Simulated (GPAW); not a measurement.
# ZrS (Fm-3m) in GPAW: settings compared, part 2 of 2

GPAW 26.7.0. Earlier steps stand in the parts before.

## 4. Relaxation of cell and atoms, BLYP

Input file run.py:

```python
from ase import Atoms
from ase.filters import FrechetCellFilter
from ase.io import write
from ase.optimize import BFGS
from gpaw import GPAW, PW, setup_paths

setup_paths.insert(0, '.')

atoms = Atoms(['Zr', 'S'],
              cell=[[0.0, 2.625, 2.625],
                    [2.625, 0.0, 2.625],
                    [2.625, 2.625, 0.0]],
              scaled_positions=[[0.0, 0.0, 0.0],
                                [0.5, 0.5, 0.5]],
              pbc=True)

calc = GPAW(mode=PW(600),
            xc='BLYP',
            kpts={'size': (9, 9, 9), 'gamma': True},
            occupations={'name': 'fermi-dirac', 'width': 0.05},
            nbands=19,
            convergence={'density': 1e-05, 'forces': 0.0001},
            eigensolver='davidson',
            maxiter=150,
            txt='gpaw.txt')
atoms.calc = calc
opt = BFGS(FrechetCellFilter(atoms), trajectory='relax.traj', logfile='-')
done = opt.run(fmax=0.02, steps=60)
calc.write('gs.gpw')
write('result.traj', atoms)
print('Converged:', done)
print('Cell:', atoms.cell.cellpar().round(4))
print('Volume:', round(atoms.get_volume(), 4))
print(atoms.get_scaled_positions().round(5))
```

Potentials or basis: PAW data sets generated in the run's folder for this functional, pw.

Command:

```sh
$ gpaw-setup -f BLYP S Zr
$ OMP_NUM_THREADS=1 python run.py
```

gpaw.txt:

```text
__  _  _
 | _ |_)|_||  |
 |__||  | ||/\| - 26.7.0

Input parameters:
  mode=PW(ecut=600.0),
  convergence={'density': 1e-05, 'forces': 0.0001},
  eigensolver=Davidson(niter=2),
  kpts=MonkhorstPack(size=(9, 9, 9), gamma=True),
  maxiter=150,
  nbands=19,
  occupations=Occupations(name='fermi-dirac', width=0.05),
  xc=XC(name='BLYP')

Diagonalizing LCAO Hamiltonian
Converting LCAO to pw mode

               S

       Zr

Atoms  # Å, Bohr magnetons
|   | symbol |        x |        y |        z |    initial magnetic moments |
|---|--------|----------|----------|----------|-----------------------------|
| 0 |     Zr | 0.000000 | 0.000000 | 0.000000 | ( 0.0000,  0.0000,  0.0000) |
| 1 |      S | 2.625000 | 2.625000 | 2.625000 | ( 0.0000,  0.0000,  0.0000) |

Unit cell  # Å
| periodic |        x |        y |        z |  lengths |    angles |
|----------|----------|----------|----------|----------|-----------|
|      yes | 0.000000 | 2.625000 | 2.625000 | 3.712311 | 60.000000 |
|      yes | 2.625000 | 0.000000 | 2.625000 | 3.712311 | 60.000000 |
|      yes | 2.625000 | 2.625000 | 0.000000 | 3.712311 | 60.000000 |

Number of symmetries: 48
Symmetry operations  # r_c * U_cc + t_c -> r_c
|    | kind |            matrix            |
|----|------|------------------------------|
|  0 |  σ   |  1, 0, 0,  1, 0,-1,  1,-1, 0 |
|  1 |  C2  |  1, 0, 0,  1,-1, 0,  1, 0,-1 |
|  2 |  E   |  1, 0, 0,  0, 1, 0,  0, 0, 1 |
|  3 |  σ   |  1, 0, 0,  0, 0, 1,  0, 1, 0 |
|  4 |  C4  |  1, 0,-1,  1, 0, 0,  1,-1, 0 |
|  5 |  S6  |  1, 0,-1,  1,-1, 0,  1, 0, 0 |
|  6 |  σ   |  1, 0,-1,  0, 1,-1,  0, 0,-1 |
|  7 |  C3  |  1, 0,-1,  0, 0,-1,  0, 1,-1 |
|  8 |  S6  |  1,-1, 0,  1, 0, 0,  1, 0,-1 |
[... 173 lines left out ...]
SCF iterations
|iter     | |      energy | eigst |  dens |force |
|---------|-|-------------|-------|-------|------|
|iter:   1| |  -12.557652 | +0.25 |       |      |
|iter:   2| |  -12.546614 | -0.96 | -1.28 |      |
|iter:   3| |  -12.440470 | -1.57 | -1.32 |      |
|iter:   4| |  -12.437464 | -3.27 | -1.89 |      |
|iter:   5| |  -12.439834c| -3.56 | -2.13 |      |
|iter:   6| |  -12.439849c| -4.53 | -3.27 |      |
|iter:   7| |  -12.439858c| -5.22 | -3.73 |      |
|iter:   8| |  -12.439858c| -6.07 | -4.64 |      |
|iter:   9| |  -12.439858c| -6.78 | -5.13c|      |
|iter:  10| |  -12.439858c| -7.57c| -5.70c|      |
|iter:  11| |  -12.439858c| -8.40c| -6.08c|-22.50c|

Converged in 11 steps
Energy contributions relative to reference atoms: (reference = -108770.142784)
[... 39 lines left out ...]
Stress tensor  # eV/Ang^3
|         x |         y |         z |
|-----------|-----------|-----------|
| -0.028382 |  0.000000 |  0.000000 |
|  0.000000 | -0.028382 | -0.000000 |
|  0.000000 | -0.000000 | -0.028382 |

Forces  # eV/Ang
|       x |        y |        z |
|---------|----------|----------|
| 0.00000 | -0.00000 |  0.00000 |  # Zr   0
| 0.00000 |  0.00000 | -0.00000 |  # S    1

Interpolating wave functions to new cell

               S

       Zr

Atoms  # Å, Bohr magnetons
|   | symbol |        x |         y |        z |    initial magnetic moments |
|---|--------|----------|-----------|----------|-----------------------------|
| 0 |     Zr | 0.000000 | -0.000000 | 0.000000 | ( 0.0000,  0.0000,  0.0000) |
| 1 |      S | 2.634643 |  2.634643 | 2.634643 | ( 0.0000,  0.0000,  0.0000) |

Unit cell  # Å
| periodic |         x |        y |        z |  lengths |    angles |
|----------|-----------|----------|----------|----------|-----------|
|      yes | -0.000000 | 2.634643 | 2.634643 | 3.725948 | 60.000000 |
|      yes |  2.634643 | 0.000000 | 2.634643 | 3.725948 | 60.000000 |
|      yes |  2.634643 | 2.634643 | 0.000000 | 3.725948 | 60.000000 |

Number of symmetries: 48
Symmetry operations  # r_c * U_cc + t_c -> r_c
|    | kind |            matrix            |
|----|------|------------------------------|
|  0 |  σ   |  1, 0, 0,  1, 0,-1,  1,-1, 0 |
|  1 |  C2  |  1, 0, 0,  1,-1, 0,  1, 0,-1 |
|  2 |  E   |  1, 0, 0,  0, 1, 0,  0, 0, 1 |
|  3 |  σ   |  1, 0, 0,  0, 0, 1,  0, 1, 0 |
|  4 |  C4  |  1, 0,-1,  1, 0, 0,  1,-1, 0 |
|  5 |  S6  |  1, 0,-1,  1,-1, 0,  1, 0, 0 |
|  6 |  σ   |  1, 0,-1,  0, 1,-1,  0, 0,-1 |
|  7 |  C3  |  1, 0,-1,  0, 0,-1,  0, 1,-1 |
|  8 |  S6  |  1,-1, 0,  1, 0, 0,  1, 0,-1 |
[... 173 lines left out ...]
SCF iterations
|iter     | |      energy | eigst |  dens |force |
|---------|-|-------------|-------|-------|------|
|iter:   1| |  -12.454923 |       |       |      |
|iter:   2| |  -12.454230 | -3.43 | -2.15 |      |
|iter:   3| |  -12.450782c| -3.05 | -2.18 |      |
|iter:   4| |  -12.449826c| -4.12 | -2.64 |      |
|iter:   5| |  -12.449857c| -5.45 | -3.12 |      |
|iter:   6| |  -12.449878c| -5.88 | -3.46 |      |
|iter:   7| |  -12.449879c| -6.97 | -4.30 |      |
|iter:   8| |  -12.449879c| -7.73c| -4.74 |      |
|iter:   9| |  -12.449879c| -8.84c| -5.88c|      |
|iter:  10| |  -12.449879c| -9.73c| -6.14c|-23.34c|

Converged in 10 steps
Energy contributions relative to reference atoms: (reference = -108770.142784)
[... 39 lines left out ...]
Stress tensor  # eV/Ang^3
|         x |         y |         z |
|-----------|-----------|-----------|
| -0.019303 | -0.000000 | -0.000000 |
| -0.000000 | -0.019303 |  0.000000 |
| -0.000000 |  0.000000 | -0.019303 |

Forces  # eV/Ang
|       x |        y |        z |
|---------|----------|----------|
| 0.00000 | -0.00000 | -0.00000 |  # Zr   0
| 0.00000 | -0.00000 |  0.00000 |  # S    1

Interpolating wave functions to new cell

               S

       Zr

Atoms  # Å, Bohr magnetons
|   | symbol |        x |        y |        z |    initial magnetic moments |
|---|--------|----------|----------|----------|-----------------------------|
| 0 |     Zr | 0.000000 | 0.000000 | 0.000000 | ( 0.0000,  0.0000,  0.0000) |
| 1 |      S | 2.655997 | 2.655997 | 2.655997 | ( 0.0000,  0.0000,  0.0000) |

Unit cell  # Å
| periodic |        x |         y |         z |  lengths |    angles |
|----------|----------|-----------|-----------|----------|-----------|
|      yes | 0.000000 |  2.655997 |  2.655997 | 3.756148 | 60.000000 |
|      yes | 2.655997 | -0.000000 |  2.655997 | 3.756148 | 60.000000 |
|      yes | 2.655997 |  2.655997 | -0.000000 | 3.756148 | 60.000000 |

Number of symmetries: 48
Symmetry operations  # r_c * U_cc + t_c -> r_c
|    | kind |            matrix            |
|----|------|------------------------------|
|  0 |  σ   |  1, 0, 0,  1, 0,-1,  1,-1, 0 |
|  1 |  C2  |  1, 0, 0,  1,-1, 0,  1, 0,-1 |
|  2 |  E   |  1, 0, 0,  0, 1, 0,  0, 0, 1 |
|  3 |  σ   |  1, 0, 0,  0, 0, 1,  0, 1, 0 |
|  4 |  C4  |  1, 0,-1,  1, 0, 0,  1,-1, 0 |
|  5 |  S6  |  1, 0,-1,  1,-1, 0,  1, 0, 0 |
|  6 |  σ   |  1, 0,-1,  0, 1,-1,  0, 0,-1 |
|  7 |  C3  |  1, 0,-1,  0, 0,-1,  0, 1,-1 |
|  8 |  S6  |  1,-1, 0,  1, 0, 0,  1, 0,-1 |
[... 173 lines left out ...]
SCF iterations
|iter     | |      energy | eigst |  dens |force |
|---------|-|-------------|-------|-------|------|
|iter:   1| |  -12.484597 |       |       |      |
|iter:   2| |  -12.481054 | -2.80 | -1.81 |      |
|iter:   3| |  -12.463064 | -2.37 | -1.83 |      |
|iter:   4| |  -12.459072 | -3.49 | -2.31 |      |
|iter:   5| |  -12.459208c| -4.78 | -2.79 |      |
|iter:   6| |  -12.459309c| -5.20 | -3.12 |      |
|iter:   7| |  -12.459312c| -6.25 | -3.97 |      |
|iter:   8| |  -12.459312c| -7.05 | -4.40 |      |
|iter:   9| |  -12.459312c| -8.16c| -5.53c|      |
|iter:  10| |  -12.459312c| -9.03c| -5.80c|-24.01c|
[... 42 lines left out ...]
Stress tensor  # eV/Ang^3
|         x |         y |         z |
|-----------|-----------|-----------|
| -0.000812 | -0.000000 | -0.000000 |
| -0.000000 | -0.000812 | -0.000000 |
| -0.000000 | -0.000000 | -0.000812 |

Forces  # eV/Ang
|       x |       y |       z |
|---------|---------|---------|
| 0.00000 | 0.00000 | 0.00000 |  # Zr   0
| 0.00000 | 0.00000 | 0.00000 |  # S    1

# Writing to gs.gpw (mode='')
```

Hardware: 1 thread of Intel Xeon 6975P-C (Granite Rapids), shared host.

Results:

* Free energy: -12.4661 eV
* Relaxed volume: 18.74 Å³/atom
* Relaxed cell: a = 3.756 Å, b = 3.756 Å, c = 3.756 Å, α = 60.00°, β = 60.00°, γ = 60.00°
* Space group after relaxing (to 0.05 Å): Fm-3m (No. 225)
* Energy gained by relaxing: 9.7 meV/atom
* Ionic steps: 3
* Pressure after relaxing: 0.1 GPa
* Band gap on the k mesh: none (metal or under the smearing width)

Step by step:
```tsv
step	energy change (eV)	largest force (eV/Å)	pressure (GPa)	volume (Å³)
1	0.0000	0.0000	4.55	36.18
2	-0.0100	0.0000	3.09	36.58
3	-0.0195	0.0000	0.13	37.47
```

Final structure:
```yaml
crystal:
  lattice:
    - [0.00000, 2.65600, 2.65600]
    - [2.65600, 0.00000, 2.65600]
    - [2.65600, 2.65600, 0.00000]
  atoms:
    - { symbol: Zr, position: [0.00000, 0.00000, 0.00000] }
    - { symbol: S, position: [0.50000, 0.50000, 0.50000] }
```

Caveat: the real-space grid changes only in steps as the cell moves. Zero-point motion and thermal expansion aren't in these numbers.

## 5. The runs side by side

| level | potentials or basis | eigensolver | gap on the mesh (eV) | pressure (GPa) | relaxed volume (Å³/atom) |
| --- | --- | --- | --- | --- | --- |
| RPBE | the program's PAW data sets (release 1.2.1) made for this functional, pw | - | none | 0.0 | 18.13 |
| revPBE | the program's PAW data sets (release 1.2.1) made for this functional, pw | - | none | 0.0 | 18.03 |
| BLYP | PAW data sets generated in the run's folder for this functional, pw | davidson | none | 0.1 | 18.74 |

Alike in all rows: task relaxation of cell and atoms; no spin polarisation; cell relaxed; k mesh 9 × 9 × 9; cutoff (eV) 600; smearing fermi-dirac 0.05 eV.

Caveats: the real-space grid changes only in steps as the cell moves.

Absolute energies hang on the potentials; compare differences alone.
